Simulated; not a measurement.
# Relaxing HfS2

Theory: DFT PBE, scalar-relativistic, plane waves, PAW.

The start is a database structure of HfS2, space group P-3m1 (No. 164).

Input of the last, converged step (default PAW datasets):

```yaml
crystal:
  lattice:
    - [3.6514093891, 0.0, 0.0]
    - [-1.8257046945, 3.1622132905, 0.0]
    - [0.0, 0.0, 6.8573446975]
  atoms:
    - { symbol: Hf, position: [0.0, 0.0, 0.0] }
    - { symbol: S, position: [0.6666666667, 0.3333333333, 0.7890123694] }
    - { symbol: S, position: [0.3333333333, 0.6666666667, 0.2109876306] }
basis:
  ecutwfc: 420
kpoints:
  mp_grid: { grid: [12, 12, 4] }
hamiltonian:
  xc: pbe
scf:
  occupations: { method: gaussian, width: 0.02 }
output:
  forces: true
  stress: true
  eigenvalues: true
relax:
  adjacent_minimum: "off"
  f_tol: 0.01
  max_steps: 80
  cell: { stress_tol: 0.05 }
```

Launched as:

```bash
dft run input.yaml --threads 1 --pin off --max-ram 2560MiB --backend cpu --events-out ev --progress --plain --runs-dir out
```

The run took 7.5 s on 1 thread of Intel(R) Xeon(R) 6975P-C (Granite Rapids), on a shared host, peak memory 0.46 GiB.

End of the output:

```
SCF converged after 7 iterations
Free energy (F): -17530.213039 eV
Harris-Foulkes:  -17530.213039 eV  (|F-HF|=3.64e-12)
Internal energy: -17530.213039 eV  (E = F + TS)
E sigma→0 (E₀):  -17530.213039 eV
Fermi energy:    7.190943 eV
--- Per-component energies (eV) ---
  E_band       = -298.856988
  E_kinetic    = 633.020981
  E_local      = -9593.412476  (includes V_loc(G=0)·N_el)
  E_nonlocal   = -1187.007483
  E_hartree    = 4436.497146
  E_xc         = -493.574705
  E_vxc        = -440.056596  (∫ρ·V_xc dr)
  E_paw        = -8127.195409  (= ΣΔE_a)
  E_vpaw       = 1415.604189  (= ΣTr[D̂ρ^β])
  E_aug_tail   = 0.000002  (compensation charges beyond the density's cutoff)
  E_ewald      = -3198.541096
  E_smearing   =  0.000000  (= −TS)
  E_closure    =  0.000000  (closes the sum)
  Σ components = -17530.213039   (vs F -17530.213039, Δ=0.00e0)
--- Forces (eV/Å), atoms counted from 1 ---
  atom   1  Hf     0.00000000     0.00000000     0.00000000
  atom   2  S      0.00000000     0.00000000     0.00107144
  atom   3  S      0.00000000     0.00000000    -0.00107144
  max |Σ_I F_I| component: 9.25e-18 eV/Å
--- Stress (GPa, compression-positive) ---
        0.001751       0.000000       0.000000
        0.000000       0.001751       0.000000
        0.000000       0.000000      -0.003936
  P = ⅓ Tr σ = -0.0001 GPa (-0.001 kbar)
--- Relaxed structure (1 steps of the walk, 1 accepted, 1 SCFs on fresh bases) ---
  F+E_penalty+E_count = -17530.21303924 eV   max|allowed force component| = 1.071e-3 eV/Å   (the final SCF, on the basis selected at the relaxed cell)
  cell:  # Å, volume = 79.1786 Å³
    - [3.651409, 0.000000, 0.0]
    - [-1.825705, 3.162213, 0.0]
    - [0.0, 0.0, 6.857345]
  atoms:
    - { symbol: Hf, position: [0.0, 0.0, 0.0] }
    - { symbol: S, position: [0.666667, 0.333333, 0.789012] }
    - { symbol: S, position: [0.333333, 0.666667, 0.210988] }
```

Total energies depend on the potentials used, so only differences within one code and one set of settings carry meaning.

The result has space group P-3m1 (No. 164). Hf is coordinated by 6 S at 2.56 Å; S is coordinated by 3 Hf at 2.56 Å.

Against the elements it lies at -1.578 eV/atom. The zero of energy is the elements' standard structures at the same level; no fitted shifts are applied.

Weakly bound directions are ill-defined at this level, which has no dispersion term. Spin–orbit coupling is left out.

Symmetry constrained the relaxation, so the result can be a saddle point.